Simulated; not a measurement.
ZnCdS2 (P-4m2) from a database of computed structures was relaxed with 4 functionals in a PAW code, cell and atoms free, the symmetry of the start kept (meshes: PBE 6×6×4, r2SCAN 6×6×4, PBEsol 6×6×4, LDA 6×6×4). Calculated for a static, non-magnetic cell.

The PBE result:
```
CELL_PARAMETERS angstrom
3.99480 0.00000 0.00000
0.00000 3.99480 0.00000
0.00000 0.00000 5.74813
ATOMIC_POSITIONS crystal
Zn 0.00000 0.00000 0.50000
Cd 0.50000 0.50000 0.00000
S 0.50000 0.00000 0.27504
S 0.00000 0.50000 0.72496
```

It is tetragonal, P-4m2 (No. 115); a = 3.995 Å, c = 5.748 Å in the conventional setting, 22.93 Å³ an atom. Zn has 4 S at 2.38 Å; Cd has 4 S at 2.55 Å; S has 2 Zn at 2.38 Å and 2 Cd at 2.55 Å.

Problem. Order the functionals by the relaxed volume, smallest first.
A. r2SCAN
B. PBE
C. LDA
D. PBEsol

Solution. C (21.07 Å³/atom), D (21.81 Å³/atom), A (22.32 Å³/atom), B (22.93 Å³/atom).

Problem. How does the cell change with r2SCAN?

Solution. a = 3.957 Å, c = 5.701 Å; the volume differs by -2.7 % from PBE's. Zn has 4 S at 2.35 Å; Cd has 4 S at 2.53 Å; S has 2 Zn at 2.35 Å and 2 Cd at 2.53 Å.

Problem. What lattice does LDA give?

Solution. a = 3.885 Å, c = 5.584 Å; the volume differs by -8.1 % from PBE's. Zn has 4 S at 2.31 Å; Cd has 4 S at 2.48 Å; S has 2 Zn at 2.31 Å and 2 Cd at 2.48 Å.

Problem. Held at the r2SCAN cell, what mean stress do LDA and PBE find, and does its sign point to their own minimum?

Solution. Yes. LDA -3.88 GPa, and its relaxed volume is -5.6 % from r2SCAN's; PBE +1.76 GPa, and its relaxed volume is +2.8 % from r2SCAN's. Compression counts positive, so a positive stress asks for a larger cell.

Wall time of the runs with 4 atoms in the input: LDA single point, 9.2 s; PBE band structure, 16 s; PBE relaxation, 23 s; LDA relaxation, 27 s; PBEsol relaxation, 32 s; r2SCAN relaxation, 70 s. They ran on 2 threads of Arm Neoverse N1. Launch command: `dft run input.yaml --threads 2 --pin off --max-ram 2211MiB --backend cpu --events-out ev --progress --plain --runs-dir out`. The times give a sense of scale, and aren't a controlled comparison. The hosts were shared with other jobs. The program was a development build.
